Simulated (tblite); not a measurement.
# GFN1-xTB (tblite) on TlI: a test of settings

Aim: start from a run with usual settings and see what each changed setting does to the results.

Method: GFN1-xTB (tblite), atoms fixed, no spin polarisation, in tblite 0.8.0.

### Step 1. The structure to begin with

The structure is orthorhombic, space group Cmcm (No. 63). Conventional cell: a = 4.574 Å, b = 12.842 Å, c = 5.202 Å, α = 90.00°, β = 90.00°, γ = 90.00°. Tl (site symmetry m2m) is surrounded by 7 I at 3.32 to 3.85 Å and 2 Tl at 3.73 Å. Around I (site symmetry m2m) lie 5 Tl at 3.32 to 3.49 Å.

Structure file:

```xyz
4
Lattice="2.2872 -6.4211 0.0000 2.2872 6.4211 0.0000 0.0000 0.0000 5.2016" Properties=species:S:1:pos:R:3 pbc="T T T"
Tl    2.2872   -1.3355    1.3004
Tl    2.2872    1.3355    3.9012
I     2.2872   -4.6553    1.3004
I     2.2872    4.6553    3.9012
```

### Step 2. The reference run

Contents of run.py:

```python
import json
from ase import Atoms
from ase.build import make_supercell
from ase.units import Bohr, GPa, Hartree
from tblite.interface import Calculator

atoms = Atoms(['Tl', 'Tl', 'I', 'I'],
              cell=[[2.287205, -6.421116, 0.0], [2.287205, 6.421116, 0.0], [0.0, 0.0, 5.201621]],
              scaled_positions=[[0.603991, 0.396009, 0.25], [0.396009, 0.603991, 0.75], [0.862496, 0.137504, 0.25], [0.137504, 0.862496, 0.75]],
              pbc=True)
cluster = make_supercell(atoms, [[2, 2, 0], [-1, 1, 0], [0, 0, 2]])
calc = Calculator('GFN1-xTB', cluster.numbers, cluster.positions / Bohr, lattice=cluster.cell[:] / Bohr, periodic=cluster.pbc)
calc.set('temperature', 0.02 / Hartree)
calc.set('max-iter', 150)
res = calc.singlepoint()
levels = res.get('orbital-energies') * Hartree
nv = round(res.get('orbital-occupations').sum() / 2)
cells = len(cluster) // len(atoms)
out = {'energy_per_cell': res.get('energy') * Hartree / cells, 'homo': levels[nv - 1], 'lumo': levels[nv],
       'stress': (-res.get('virial') * Hartree / cluster.get_volume() / GPa).tolist(), 'charges': res.get('charges')[:len(atoms)].tolist(), 'electrons': 2 * nv / cells}
json.dump(out, open('results.json', 'w'))
for key, value in out.items():
    print(key, value)
```

Run with:

```
> python run.py
```

What it wrote:

```text
------------------------------------------------------------
  cycle        total energy    energy error   density error
------------------------------------------------------------
      1     -83.54769540067  -8.3333015E+01   2.6268263E-01
      2     -83.11561800085   4.3207740E-01   2.9543870E-01
      3     -84.45845451322  -1.3428365E+00   6.3769649E-02
      4     -84.50959169695  -5.1137184E-02   1.0155976E-02
      5     -84.51100090593  -1.4092090E-03   6.2526247E-03
      6     -84.51144347918  -4.4257325E-04   1.8728692E-03
      7     -84.51149810755  -5.4628370E-05   1.5690138E-04
      8     -84.51149848065  -3.7310411E-07   2.3468357E-05
      9     -84.51149848742  -6.7658306E-09   9.9636656E-06
------------------------------------------------------------

 total:                                   0.429 sec
energy_per_cell -287.45937610486607
homo -9.701348955610275
lumo -7.173981225146863
stress [[1.226867504108384, -7.04292264938687e-17, 1.2058223749842874e-15], [-3.828327501110441e-17, -1.509811823010834, -7.8006104940045e-07], [1.2103085683362285e-15, -7.800610493590876e-07, -1.3961526595698817]]
charges [0.168868293854065, 0.16886225443487213, -0.16885915404993548, -0.16885838785376497]
electrons 20.0
```

Run time: 1.2 s. Hardware: 1 thread of Arm Neoverse V1, shared host; peak memory 0.099 GiB.

Gap 2.53 eV; pressure -0.6 GPa. The 32 atoms of the cluster fold only a few k-points onto the zone centre, so gap and energy may not be converged in the cluster's size.

### Step 3. Change: method = IPEA1-xTB

run.py, as its differences from that of step 2:

```diff
@@ -11,3 +11,3 @@
 cluster = make_supercell(atoms, [[2, 2, 0], [-1, 1, 0], [0, 0, 2]])
-calc = Calculator('GFN1-xTB', cluster.numbers, cluster.positions / Bohr, lattice=cluster.cell[:] / Bohr, periodic=cluster.pbc)
+calc = Calculator('IPEA1-xTB', cluster.numbers, cluster.positions / Bohr, lattice=cluster.cell[:] / Bohr, periodic=cluster.pbc)
 calc.set('temperature', 0.02 / Hartree)
```

Run with:

```
> python run.py
```

What it wrote:

```text
------------------------------------------------------------
  cycle        total energy    energy error   density error
------------------------------------------------------------
      1     -81.48489601596  -8.1271554E+01   2.6474001E-01
      2     -82.32038297968  -8.3548696E-01   1.2635705E-01
      3     -82.41956340709  -9.9180427E-02   2.4045593E-02
      4     -82.42146123551  -1.8978284E-03   6.4037862E-03
      5     -82.42156446342  -1.0322791E-04   5.1765054E-03
      6     -82.42168168964  -1.1722622E-04   5.9869360E-04
      7     -82.42168396570  -2.2760615E-06   5.4106216E-06
      8     -82.42168396567   3.3168135E-11   4.5432159E-06
------------------------------------------------------------

 total:                                   0.395 sec
energy_per_cell -280.3510323960199
homo -8.153869767675566
lumo -5.42786622029821
stress [[0.010629100116600898, 6.040656542490004e-16, 5.4802741388032935e-15], [7.017150649596254e-16, -2.958485529254996, 4.8000010749345456e-15], [5.397187686508743e-15, 4.824297764682856e-15, -3.585003441476317]]
charges [0.17802395363643164, 0.17802395363643064, -0.17802395363642418, -0.17802395363642437]
electrons 20.0
```

Wall time 1.1 s (1 thread of Arm Neoverse V1, shared host); peak memory 0.099 GiB.

Totals of another method or basis aren't compared here.

### Step 4. Change: temperature = 0.1

run.py, as its differences from that of step 3:

```diff
@@ -11,4 +11,4 @@
 cluster = make_supercell(atoms, [[2, 2, 0], [-1, 1, 0], [0, 0, 2]])
-calc = Calculator('IPEA1-xTB', cluster.numbers, cluster.positions / Bohr, lattice=cluster.cell[:] / Bohr, periodic=cluster.pbc)
-calc.set('temperature', 0.02 / Hartree)
+calc = Calculator('GFN1-xTB', cluster.numbers, cluster.positions / Bohr, lattice=cluster.cell[:] / Bohr, periodic=cluster.pbc)
+calc.set('temperature', 0.1 / Hartree)
 calc.set('max-iter', 150)
```

Run with:

```
> python run.py
```

What it wrote:

```text
------------------------------------------------------------
  cycle        total energy    energy error   density error
------------------------------------------------------------
      1     -83.54769541845  -8.3333015E+01   2.6268263E-01
      2     -83.11104528215   4.3665014E-01   2.9588529E-01
      3     -84.45814574120  -1.3471005E+00   6.3937263E-02
      4     -84.50960356848  -5.1457827E-02   1.0121453E-02
      5     -84.51100319937  -1.3996309E-03   6.2414095E-03
      6     -84.51144322689  -4.4002752E-04   1.8798319E-03
      7     -84.51149823285  -5.5005952E-05   1.5834852E-04
      8     -84.51149861249  -3.7964573E-07   2.3934193E-05
      9     -84.51149861953  -7.0344299E-09   1.0171896E-05
------------------------------------------------------------

 total:                                   0.427 sec
energy_per_cell -287.4593765542156
homo -9.701347204816532
lumo -7.17397508865255
stress [[1.2268598684222694, -2.9168870878924864e-16, 1.2903693401759795e-15], [-2.8431703265576324e-16, -1.5097958240481262, -7.800638984680329e-07], [1.3041368210386305e-15, -7.800638984019206e-07, -1.3961371749826288]]
charges [0.1688684347106053, 0.16886239535138103, -0.168859286860777, -0.16885851974578256]
electrons 20.0
```

It took 1.2 s on 1 thread of Arm Neoverse V1, shared host; peak memory 0.099 GiB.

Against the reference run the gap moves by 0.00 eV and the energy by 0.0 meV/atom.

### Step 5. Change: mixer-damping = 0.7

run.py, as its differences from that of step 4:

```diff
@@ -12,4 +12,5 @@
 calc = Calculator('GFN1-xTB', cluster.numbers, cluster.positions / Bohr, lattice=cluster.cell[:] / Bohr, periodic=cluster.pbc)
-calc.set('temperature', 0.1 / Hartree)
+calc.set('temperature', 0.02 / Hartree)
 calc.set('max-iter', 150)
+calc.set('mixer-damping', 0.7)
 res = calc.singlepoint()
```

Run with:

```
> python run.py
```

What it wrote:

```text
------------------------------------------------------------
  cycle        total energy    energy error   density error
------------------------------------------------------------
      1     -83.54769540067  -8.3333015E+01   2.6268263E-01
      2     -66.46206314357   1.7085632E+01   1.1159489E+00
      3     -84.27867233798  -1.7816609E+01   1.2855655E-01
      4     -84.44764185208  -1.6896951E-01   6.7364493E-02
      5     -84.51118041484  -6.3538563E-02   4.4158809E-03
      6     -84.51148547308  -3.0505824E-04   9.8012464E-04
      7     -84.51149349232  -8.0192430E-06   5.8513526E-04
      8     -84.51149526868  -1.7763522E-06   4.7409195E-04
      9     -84.51149837532  -3.1066452E-06   9.0172877E-05
     10     -84.51149846632  -9.0999222E-08   4.0232753E-05
     11     -84.51149848887  -2.2547184E-08   8.3828256E-08
------------------------------------------------------------

 total:                                   0.445 sec
energy_per_cell -287.45937610978643
homo -9.701383151137374
lumo -7.174074330497998
stress [[1.226793388846443, -1.8485322741988037e-15, 8.046193350070818e-16], [-1.8535235006452262e-15, -1.5099431000030967, -7.797479843299165e-07], [7.874491608139332e-16, -7.797479843875545e-07, -1.39631266913582]]
charges [0.16885697966384028, 0.1688509387333389, -0.1688485104277713, -0.16884791643233332]
electrons 20.0
```

Wall time 1.2 s (1 thread of Arm Neoverse V1, shared host); peak memory 0.099 GiB.

Against the reference run the gap moves by 0.00 eV and the energy by 0.0 meV/atom.

### Step 6. Change: max-iter = 2

run.py, as its differences from that of step 5:

```diff
@@ -13,4 +13,3 @@
 calc.set('temperature', 0.02 / Hartree)
-calc.set('max-iter', 150)
-calc.set('mixer-damping', 0.7)
+calc.set('max-iter', 2)
 res = calc.singlepoint()
```

Run with:

```
> python run.py
```

What it wrote:

```text
[... start of the log left out ...]
------------------------------------------------------------
  cycle        total energy    energy error   density error
------------------------------------------------------------
      1     -83.54769540067  -8.3333015E+01   2.6268263E-01
      2     -83.11561800085   4.3207740E-01   2.9543870E-01
------------------------------------------------------------

 total:                                   0.375 sec
tblite.exceptions.TBLiteRuntimeError: SCF not converged in 2 cycles
```

Wall time 1.1 s (1 thread of Arm Neoverse V1, shared host); peak memory 0.099 GiB.

The run did not converge.

### Step 7. Change: cluster = 1x1x1

run.py, as its differences from that of step 6:

```diff
@@ -10,6 +10,6 @@
               pbc=True)
-cluster = make_supercell(atoms, [[2, 2, 0], [-1, 1, 0], [0, 0, 2]])
+cluster = make_supercell(atoms, [[1, 1, 0], [-1, 1, 0], [0, 0, 1]])
 calc = Calculator('GFN1-xTB', cluster.numbers, cluster.positions / Bohr, lattice=cluster.cell[:] / Bohr, periodic=cluster.pbc)
 calc.set('temperature', 0.02 / Hartree)
-calc.set('max-iter', 2)
+calc.set('max-iter', 150)
 res = calc.singlepoint()
```

Run with:

```
> python run.py
```

What it wrote:

```text
------------------------------------------------------------
  cycle        total energy    energy error   density error
------------------------------------------------------------
      1     -21.11146279938  -2.1057793E+01   2.0903407E-01
      2     -21.14680047620  -3.5337677E-02   1.7887182E-01
      3     -21.25809000500  -1.1128953E-01   2.9470585E-02
      4     -21.25997001233  -1.8800073E-03   9.1361230E-03
      5     -21.26027483415  -3.0482182E-04   9.1822456E-04
      6     -21.26027555508  -7.2093211E-07   6.9820013E-04
      7     -21.26027726147  -1.7063828E-06   7.4177580E-06
      8     -21.26027726167  -2.0344970E-10   2.0573733E-07
------------------------------------------------------------

 total:                                   0.089 sec
energy_per_cell -289.26080577618285
homo -10.059722098146631
lumo -6.103272038653617
stress [[-3.817861205646201, 2.282768149602827e-15, 3.687553693881743e-15], [2.4142909380254333e-15, 4.4868899500286235, -7.635641065586464e-07], [3.639048915879436e-15, -7.635641064455863e-07, -8.70911670014132]]
charges [0.14658275945803534, 0.14658275945803634, -0.14657605755919914, -0.146576057559202]
electrons 20.0
```

Wall time 0.88 s (1 thread of Arm Neoverse V1, shared host); peak memory 0.095 GiB.

Against the reference run the gap moves by +1.43 eV and the energy by -450.4 meV/atom. One cell at the zone centre alone can't describe the crystal.

### Step 8. Change: cluster = 3x2x3

run.py, as its differences from that of step 7:

```diff
@@ -10,3 +10,3 @@
               pbc=True)
-cluster = make_supercell(atoms, [[1, 1, 0], [-1, 1, 0], [0, 0, 1]])
+cluster = make_supercell(atoms, [[3, 3, 0], [-2, 2, 0], [0, 0, 3]])
 calc = Calculator('GFN1-xTB', cluster.numbers, cluster.positions / Bohr, lattice=cluster.cell[:] / Bohr, periodic=cluster.pbc)
```

Run with:

```
> python run.py
```

What it wrote:

```text
------------------------------------------------------------
  cycle        total energy    energy error   density error
------------------------------------------------------------
      1     -377.9932215924  -3.7702716E+02   2.2915619E-01
      2     -376.3587419180   1.6344797E+00   2.6781013E-01
      3     -381.2174580772  -4.8587162E+00   4.7943554E-02
      4     -381.3397912819  -1.2233320E-01   9.0960092E-03
      5     -381.3444798702  -4.6885883E-03   5.6966908E-03
      6     -381.3462426823  -1.7628120E-03   1.3867139E-03
      7     -381.3463758879  -1.3320560E-04   4.4688470E-05
      8     -381.3463760251  -1.3719421E-07   5.9207186E-06
------------------------------------------------------------

 total:                                   5.881 sec
energy_per_cell -288.24898463919925
homo -9.492194202169458
lumo -6.871046633892391
stress [[-1.4026967469248188, 8.051827288211312e-16, 2.4912777802736674e-15], [8.1555709968108475e-16, -1.17179477168926, -2.706575586162958e-07], [2.4937025369989655e-15, -2.7065755861277466e-07, -2.868628290601416]]
charges [0.15002461064294292, 0.15001905049146058, -0.1500271931584913, -0.1500274131008049]
electrons 20.0
```

Wall time 6.7 s (1 thread of Arm Neoverse V1, shared host); peak memory 0.21 GiB.

Against the reference run the gap moves by +0.09 eV and the energy by -197.4 meV/atom. Another cluster folds other k-points onto the zone centre, and changes which images the real-space sums reach.

### Step 9. Results

| change | ends | gap (eV) | energy (meV/atom) | pressure (GPa) | time |
| --- | --- | --- | --- | --- | --- |
| none | converged | 2.53 | 0 | -0.6 | 1.2 s |
| method = IPEA1-xTB | converged | +0.20 | – | -1.6 | 1.1 s |
| temperature = 0.1 | converged | 0.00 | 0.0 | 0.0 | 1.2 s |
| mixer-damping = 0.7 | converged | 0.00 | 0.0 | 0.0 | 1.2 s |
| max-iter = 2 | not converged | – | – | – | 1.1 s |
| cluster = 1x1x1 | converged | +1.43 | -450.4 | -2.1 | 0.88 s |
| cluster = 3x2x3 | converged | +0.09 | -197.4 | -1.3 | 6.7 s |

The first row holds values, the others changes from it. Keys are the program's: temperature in eV (tblite) or K (CP2K), cutoffs in Ry, CUTOFP in Å. Among the numerical settings, cluster = 1x1x1 moves the energy most (-450.4 meV/atom). 1 of the 6 changes gave no result. The changed runs test settings; they are no properties of the crystal.
